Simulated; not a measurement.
A plane-wave DFT run (scalar-relativistic PAW potentials unless the input names others): input and command.

```yaml
crystal:
  lattice:
    - [4.3375134179, 1.0e-10, -3.26127e-05]
    - [-2.1687567089, 3.7563968092, 3.26127e-05]
    - [2.1687302993, -1.2521170221, 3.5217662857]
  atoms:
    - { symbol: Ga, position: [0.0002946205, -0.0002946205, -0.0008449249], spin: 2.0 }
    - { symbol: Sb, position: [0.7497053795, 0.2502946205, 0.7508449249] }
basis:
  ecutwfc: 420
kpoints:
  mp_grid: { grid: [9, 9, 10] }
hamiltonian:
  xc: pbesol
scf:
  occupations: { method: gaussian, width: 0.1 }
  max_iter: 60
output:
  forces: true
  eigenvalues: true
  stress: true
```

```bash
dft run input.yaml --threads 2 --pin off --max-ram 6144MiB --backend cpu --events-out ev --progress --plain --runs-dir out
```

Will this input run?

The program refuses it, because of a moment without spin polarisation (crystal.atoms[0].spin: not typed → 2.0). Without that key it is accepted.

Abridged log:
```
Error: inconsistent input (magnetization.spin_polarized): false but per-atom `spin:`, `per_species`, `initial_magnetization`, `magnetic_field`, or `spin_locking` is set
```